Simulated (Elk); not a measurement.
YbPd$_{3}$: Fourier components of the all-electron density

```
Yb Pd
1.0
     4.04600    0.00000    0.00000
     0.00000    4.04600    0.00000
     0.00000    0.00000    4.04600
Yb Pd
1 3
Direct
  0.00000 0.00000 0.00000
  0.00000 0.50000 0.50000
  0.50000 0.00000 0.50000
  0.50000 0.50000 0.00000
```

Atoms are numbered in the order listed.

The conventional cell has a = 4.046 Å, b = 4.046 Å, c = 4.046 Å, α = 90.00°, β = 90.00°, γ = 90.00°. Yb (atom 1) is surrounded by 12 Pd at 2.86 Å. Pd (atom 2) has 4 Yb at 2.86 Å and 8 Pd at 2.86 Å as nearest neighbours.

The geometry is COD entry 1522938, unchecked; take it as a test cell.

Spin polarisation is left out, and whether a magnetic state lies lower isn't shown here. Semilocal functionals without U also describe localised f shells poorly.

Spin–orbit coupling is left out, though it moves levels of the heavy atoms by tenths of an eV or more.

The calculation used DFT, PBE, all-electron APW+lo, Dirac cores, scalar-relativistic bands in Elk 11.2.3 with local patches.

Numerical set-up: a Γ-centred 7×7×7 k mesh, Fermi–Dirac smearing of 0.0272 eV, R·Kmax = 8 on the mean sphere radius, lmax = 10, no spin polarisation; no run of a second program bears this one out, and levels, gaps and moments can depend on Elk's basis and start.

|F| is in electrons for the cell listed above (4 atoms), for atoms at rest (no thermal factor, no anomalous dispersion); h k l refer to that cell's reciprocal vectors, one member of each set of equal d and |F|.

```
  h k l  count   d (Å)  sin θ/λ (1/Å)  F modulus (e)
  0 1 0      6  4.0460          0.124          22.73
 0 1 -1     12  2.8610          0.175          22.26
1 -1 -1      8  2.3360          0.214         166.37
  2 0 0      6  2.0230          0.247              ?
  1 0 2     24  1.8094          0.276          21.13
2 -1 -1     24  1.6518          0.303          20.77
 2 -2 0     12  1.4305          0.350         136.37
 2 1 -2     24  1.3487          0.371          19.39
  3 0 0      6  1.3487          0.371          19.44
  3 0 1     24  1.2795          0.391              ?
 3 1 -1     24  1.2199          0.410         125.35
  2 2 2      8  1.1680          0.428         122.31
  0 2 3     24  1.1222          0.446          17.82
2 -3 -1     48  1.0813          0.462          17.46
  0 0 4      6  1.0115          0.494         112.43
 0 4 -1     24  0.9813          0.510          16.48
  3 2 2     24  0.9813          0.510          16.49
  3 3 0     12  0.9537          0.524          16.29
 1 1 -4     24  0.9537          0.524          16.18
 3 1 -3     24  0.9282          0.539              ?
```

Task: Fill in the row 3 1 -3.

Result: |F| = 106.59 e.

Task: Fill in the row 2 0 0.

Result: |F| = 158.38 e.

Task: Fill in the row 3 0 1.

Result: |F| = 18.95 e.

Task: What is F(000)?

Result: The number of electrons in the cell, 208.

The Elk run behind this (4 atoms in its input) needed 83 s of wall time on one thread (processor not recorded).
